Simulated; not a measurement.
# Hg₃S₂F₂, one structure, two calculations

Cell: a structure deposited in the COD, its atoms then relaxed with PBE in this cell.

Space group I2_13 (No. 199); a = 8.1400 Å.

```
site  Wyckoff  site symmetry       x       y       z
  Hg      12b            2..  0.3287  0.0000  0.2500
   S       8a            .3.  0.2911  0.2911  0.2911
   F       8a            .3.  0.0348  0.0348  0.0348
```

One atom of each set is listed; the run and its k-mesh use a cell of 14 atoms with edges of 7.05, 7.05, 7.05 Å.

First run. The numbers come from a DFT calculation (PBE, plane waves and PAW, scalar-relativistic, 420 eV cutoff, Γ-centred 4×4×4 k-points, Fermi–Dirac smearing 0.02 eV).

```
site  V_zz (10²¹ V/m²)     η
  Hg             -44.8  0.39
   S             -2.54  0.00
   F             -1.90  0.00
```

Second run. The same atoms and settings, except that the gradients are read without the response of the frozen cores to their surroundings (frozen_core: stored), which the first run includes.

Q: What does the second run give?

A: 

```json
{"site": "Hg", "V_zz": "-46.3", "η": "0.34", "change of V_zz": "-1.49"}
{"site": "S", "V_zz": "-2.54", "η": "0.00", "change of V_zz": "0.00"}
{"site": "F", "V_zz": "-1.94", "η": "0.00", "change of V_zz": "-0.04"}
```

The largest change of V_zz is on Hg, from -44.8 to -46.3. In per cent, |V_zz| changes by +3 on Hg, 0 on S, +2 on F (all sites that start above 0.5).

Spin–orbit coupling is left out, which by the program's warning shifts gradients at and beside heavy atoms such as Hg by some per cent, and by up to a factor of two.

Time and hardware: of two timed runs behind this (inputs of 14 atoms), the shorter needed 29 s of wall time and the longer 57 s, on one thread of Arm Neoverse V1. Launch command: `dft run input.yaml --threads 1 --pin off --max-ram 2560MiB --backend cpu --events-out ev --progress --plain --runs-dir out`. The hosts were shared, and the program was a development build.
